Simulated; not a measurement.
**Polymorphs of HgO**

Method: DFT PBE, scalar-relativistic, plane waves, PAW. All cells share a 420 eV cutoff and Γ-centred k meshes spaced at most about 0.3 Å⁻¹ (about 0.25 or finer for metals, 2π included). No spin polarisation.

Energies over the elements count from the elements' standard structures at the same level (O₂ as a molecule), with no fitted energy shifts. The references include crystalline Hg.

All energies are static (0 K, no zero-point motion). Only the structures computed here compete, so a lower one can exist. Weakly bound directions are ill-defined at this level, which has no dispersion term (Pnma, P3_121, C2/c, Cmme), and this can change margins and order among such cells. These runs have no spin–orbit coupling, which can matter for Hg. Kohn–Sham gaps at this level usually fall short of measured ones. The missing spin–orbit coupling can work the other way here.

Invented guesses and database cells were relaxed alike, and ends that match in structure were merged. ΔE counts from the first row. Coordination counts O atoms around Hg (those within 1.25 times the shortest such distance or 1.15 times the sum of covalent radii; the shortest distance is added where it is long for a bond). The ends were matched against large subsets of the Crystallography Open Database and the Materials Project, so a missing match doesn't prove that a structure is unreported.

| # | reached from | type and space group | atoms | Å³/atom | coordination | ΔE (meV/atom) | gap on mesh (eV) | in databases | checks |
| --- | --- | --- | --- | --- | --- | --- | --- | --- | --- |
| 1 | a Materials Project cell | Pnma (No. 62) | 8 | 18.7 | Hg 2 | 0 | 1.42 | Materials Project, matches COD | - |
| 2 | a Materials Project cell | P3_121 (No. 152) | 6 | 18.9 | Hg 2 | 1 | 1.62 | Materials Project | - |
| 3 | a relaxed cell, shaken at random and relaxed again | C2/c (No. 15) | 4 | 18.8 | Hg 2 | 2 | 1.45 | no match | - |
| 4 | ordered vacancies on the cation sites of cuprite | Cmme (No. 67) | 4 | 25.4 | Hg 2 | 41 | 1.73 | no match | unstable against strain |
| 5 | a cell as deposited in COD (its symmetry changed) | rock salt, Fm-3m (No. 225) | 2 | 14.9 | Hg 6 from 2.5 Å | 192 | 0.00 | COD, symmetry changed | - |
| 6 | random cell | P6_3/mmc (No. 194) | 4 | 20.5 | Hg 3 | 233 | 0.00 | no match | - |
| 7 | close-packed metal layers stacked AB | anti-nickel arsenide, P6_3/mmc (No. 194) | 4 | 14.8 | Hg 6 from 2.5 Å | 245 | 0.00 | no match | - |
| 8 | CuAu (L1_0) type (P4/mmm), changed on relaxing | caesium chloride, Pm-3m (No. 221) | 2 | 13.8 | Hg 8 from 2.6 Å | 508 | 0.00 | no match | - |

The first two are tied within the noise. The first: Space group Pnma (No. 62), orthorhombic, a = 6.682 Å, b = 5.929 Å, c = 3.777 Å. Hg is surrounded by 2 O at 2.03 Å; around O lie 2 Hg at 2.03 Å. Its energy over the elements is −0.317 eV/atom. It is a structure that the Crystallography Open Database (COD) lists.

```xyz
8
Lattice="6.6824 0.0000 0.0000 0.0000 5.9292 0.0000 0.0000 0.0000 3.7766" Properties=species:S:1:pos:R:3 pbc="T T T"
Hg    4.1044    4.4469    2.8133
Hg    5.9193    1.4823    0.9250
Hg    2.5781    1.4823    0.9633
Hg    0.7632    4.4469    2.8516
O     5.7606    4.4469    0.2126
O     4.2630    1.4823    2.1009
O     0.9218    1.4823    3.5640
O     2.4194    4.4469    1.6757
```

The second: Space group P3_121 (No. 152), trigonal, a = 3.808 Å, c = 9.015 Å. Hg has 2 O at 2.03 Å; O has 2 Hg at 2.03 Å. Counting O atoms around Hg, the first and the second both have Hg 2. Shaken at random and relaxed again, row 4 came back. Cells without such a test can be saddle points.
